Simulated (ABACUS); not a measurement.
# HgS: single point with r2SCAN

The system is HgS.

```
Hg S
1.0
     0.00000    2.79076    2.79076
     2.79076    0.00000    2.79076
     2.79076    2.79076    0.00000
Hg S
1 1
Cartesian
  0.0000 0.0000 0.0000
  2.7908 2.7908 2.7908
```

Measurements of this composition are mostly on another form, of space group No. 152.

```yaml
Program: ABACUS 3.10.1
Task: single point
Functional: r2SCAN
Potentials_or_basis: SG15 ONCV 1.2 PBE
Cutoff: 1361 eV
Density_cutoff: 5442 eV
Basis: DZP LCAO (the cutoffs set its grid)
k_mesh: 6 × 6 × 6
Occupations: fermi-dirac, width 0.05 eV
Spin: no spin polarisation
```

```yaml
Pressure: -1.8 GPa
Band_gap_on_the_k_mesh: none (metal or under the smearing width)
Mulliken_charges: Hg +0.53; S -0.53 e
```

Levels at points of the mesh, in eV from the Fermi level:
```
           k point  band 10  band 11  band 12  band 13  band 14  band 15  band 16  band 17
(0.00, 0.00, 0.00)    -6.56    -1.40    -1.40    -1.40    -0.83    10.10    10.10    10.10
(0.50, 0.50, 0.50)    -6.25    -5.16     0.00     0.00     3.87     4.86     6.03     6.03
(0.50, 0.50, 0.00)    -5.54    -4.54    -2.64    -2.64    -1.73     7.10     9.68    11.30
```

Run time: 9.8 s on 4 MPI ranks on Intel(R) Xeon(R) 6975P-C (Granite Rapids), with other jobs on the host, peak memory 0.44 GiB a rank.

Caveat: the atomic orbitals were generated for these runs and aren't a published set; Mulliken charges move with the basis; the potentials were made for another functional, which shifts forces and pressure; the basis of atomic orbitals isn't converged, which shifts pressures, moduli and gaps. Spin-orbit coupling is left out, which matters for the levels of Hg.
